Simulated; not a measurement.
TiSeS:

```
CELL_PARAMETERS angstrom
3.48827 0.00000 0.00000
-1.74413 3.02093 0.00000
0.00000 0.00000 6.18189
ATOMIC_POSITIONS crystal
Se 0.66667 0.33333 0.24321
Ti 0.33333 0.66667 0.98598
S 0.00000 0.00000 0.77081
```

The cell comes from a database or a generator and needn't be the stable form of this composition.

- Program: an electronic-structure code
- Task: relaxation of cell and atoms
- Functional: PBEsol
- Potentials or basis: built-in PAW
- Cutoff: 420 eV (not typed: the program's choice for these potentials)
- k mesh: 9 × 9 × 5
- Occupations: fermi-dirac, width 0.05 eV
- Spin: no spin polarisation
- Hubbard terms: Ti d U = 5 eV

At the start: volume 21.71 Å³/atom.

Where does the relaxation end?

It ends after 7 steps and the volume is 21.80 Å³/atom (+0.4 %); space group P3m1 (No. 156, to 0.05 Å).

Step by step:
```tsv
step	energy change (eV)	largest force (eV/Å)	volume (Å³)
1	0.0000	0.3002	65.14
2	-0.0163	0.1526	67.43
3	-0.0199	0.0856	66.43
4	-0.0206	0.0294	65.99
5	-0.0210	0.0189	65.41
6	-0.0210	0.0092	65.39
7	-0.0211	0.0092	65.39
```

Final structure:
```xyz
3
Lattice="3.5458 0.0000 0.0000 -1.7729 3.0707 0.0000 0.0000 0.0000 6.0057" Properties=species:S:1:pos:R:3 pbc="T T T"
Se    1.7729    1.0236    1.4892
Ti    0.0000    2.0472    5.9296
S     0.0000    0.0000    4.5926
```

Caveat: the plane-wave basis is chosen anew once the cell has moved, so the energies of steps on either side of that aren't comparable; this functional lacks dispersion, which binds the layers, so the pressure and a relaxed spacing across them are unreliable; the PAW data sets come from PBE, with cores solved anew for the run's functional, which leaves a small shift of forces and pressure.

Timing: the PBEsol+U cell relaxation behind this (3 atoms in its input) took 31 s of wall time on 2 threads of Arm Neoverse V2, with a peak memory of 0.46 GiB. Command: `dft run input.yaml --threads 2 --pin off --max-ram 5632MiB --backend cpu --events-out ev --progress --plain --runs-dir out`. The host was shared, and the program was a development build.
